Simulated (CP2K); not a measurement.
The system is PtRh.

```
Pt Rh
1.0
     4.74765    0.00000    0.00000
     3.95669    2.62390    0.00000
     3.95669    1.19273    2.33714
Pt Rh
1 1
Direct
  0.00000 0.00000 0.00000
  0.50000 0.50000 0.50000
```

The cell comes from a database or a generator and needn't be the stable form of this composition.

Base run:

```yaml
Program: CP2K 2026.2
Functional: PBE
Potentials_or_basis: POTENTIAL_UZH Pt GTH-PBE-q18, Rh GTH-PBE-q17; TZVP-MOLOPT-PBE-GTH basis
Density_cutoff: 7483 eV
k_mesh: 11 × 11 × 11
Occupations: fermi-dirac, width 0.05 eV
Spin: no spin polarisation
```

Its results: band gap on the k mesh none (metal or under the smearing width); pressure 6.4 GPa.

Q: The run is repeated on the same cell with these changes: potentials or basis from POTENTIAL_UZH Pt GTH-PBE-q18, Rh GTH-PBE-q17; TZVP-MOLOPT-PBE-GTH basis to POTENTIAL_UZH Pt GTH-PBE-q18, Rh GTH-PBE-q17; DZVP-MOLOPT-PBE-GTH basis; basis sets from Pt TZVP-MOLOPT-PBE-GTH-q18, Rh TZVP-MOLOPT-PBE-GTH-q17 to Pt DZVP-MOLOPT-PBE-GTH-q18, Rh DZVP-MOLOPT-PBE-GTH-q17. What comes out?

A: Band gap on the k mesh none (metal or under the smearing width); pressure 7.4 GPa.

Caveats: the basis of atomic orbitals isn't converged, which shifts pressures, moduli and gaps.

Run times: of two timed runs behind this (inputs of 2 atoms), the shorter needed 3.6 min of wall time and the longer 4.5 min, on one thread of Arm Neoverse V1. Launch command: `OMP_NUM_THREADS=1 cp2k.psmp -i ptrh_charges.inp -o ptrh_charges.out`. The hosts were shared with other jobs, which can slow a run.
